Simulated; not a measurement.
MgTe:

```
Te Mg
1.0
     0.00000    2.97240    2.97240
     2.97240    0.00000    2.97240
     2.97240    2.97240    0.00000
Te Mg
1 1
Direct
  0.50000 0.50000 0.50000
  0.00000 0.00000 0.00000
```

The cell comes from a database or a generator and needn't be the stable form of this composition.

Base run:

* Program: an electronic-structure code
* Functional: LDA
* Potentials or basis: all-electron LAPW, scalar-relativistic
* Cutoff: 169 eV (chosen from the basis error)
* Basis error allowed: 0.001 eV/atom
* k mesh: 8 × 8 × 8
* Occupations: fermi-dirac, width 0.05 eV
* Spin: no spin polarisation

Its results: band gap on the k mesh 0.36 eV, indirect (least direct gap 2.01 eV); pressure -2.4 GPa.

Task: The run is repeated on the same cell with these changes: functional from LDA to r2SCAN. What comes out?

Result: Band gap on the k mesh 1.00 eV, indirect (least direct gap 2.86 eV); pressure 0.1 GPa.

r2SCAN gives the wider gap, since meta-GGAs in the generalised Kohn-Sham scheme recover part of the derivative discontinuity.

Caveats: spin-orbit coupling is left out, which moves the levels of the heavy elements.

Wall time of the runs with 2 atoms in the input: LDA band structure, 6.3 s; r2SCAN band structure, 7.4 s. They ran on one thread of AMD EPYC 7R43 (Zen 3). The times give a sense of scale, and aren't a controlled comparison. The hosts were shared with other jobs. The program was a development build.
